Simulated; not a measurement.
Rigid cleavage in AlGaN2

Level of theory: DFT r2SCAN, scalar-relativistic, plane waves, PAW. The runs took a 500 eV cutoff, a Γ-centred 8×8×3 mesh and Gaussian smearing (0.05 eV). No spin polarisation. Energies are free energies at this smearing, counted from the undisturbed cell; pressure is positive in compression.

Reference structure (as given, not relaxed at this level; it stands at -0.4 GPa, and it needn't be the usual structure):

```yaml
crystal:
  lattice:
    - [-3.14528, 0.00000, 0.00000]
    - [-1.57264, -2.72389, 0.00000]
    - [0.00000, 0.00000, 10.19379]
  atoms:
    - { symbol: Al, position: [0.00000, 0.00000, 0.34738] }
    - { symbol: Al, position: [0.00000, 0.00000, 0.84738] }
    - { symbol: Ga, position: [0.66667, 0.66667, 0.09634] }
    - { symbol: Ga, position: [0.66667, 0.66667, 0.59634] }
    - { symbol: N, position: [0.66667, 0.66667, 0.90365] }
    - { symbol: N, position: [0.66667, 0.66667, 0.40365] }
    - { symbol: N, position: [0.00000, 0.00000, 0.16183] }
    - { symbol: N, position: [0.00000, 0.00000, 0.66183] }
```

The cut lies on the cell's a–b face, a (0 0 1) plane (indices in the standard cell, whose axes needn't be the Cartesian ones shown) of area 8.57 Å², between layers 1.96 Å apart. Vector c is lengthened by d along the normal with the atoms' Cartesian places fixed: one unrelaxed cut a cell.

```tsv
d (Å)	energy (J/m²)	traction dE/dd (GPa)
-0.30	1.80	-154.0
-0.15	0.34	-51.9
0.00	0.00	0.8
0.25	0.56	36.3
0.50	1.60	44.5
0.75	2.70	42.8
1.00	3.71	37.8
1.50	5.30	25.9
2.00	6.32	14.7
3.00	7.05	2.5
4.50	7.21	0.4
6.00	7.25	0.2
```

Where the gap reads zero the k-mesh, chosen for the insulator, is on the coarse side.

Timing: 12 of the runs behind this (r2SCAN single point; inputs of 8 atoms) took 5.7 to 18 s of wall time each (median 9.8 s), on 2 threads of Arm Neoverse V1 or Intel Xeon Platinum 8488C (Sapphire Rapids). Launch command: `dft run input.yaml --threads 2 --pin off --max-ram 5120MiB --backend cpu --events-out ev --progress --plain --runs-dir out`. The hosts were shared with other jobs. The program was a development build.
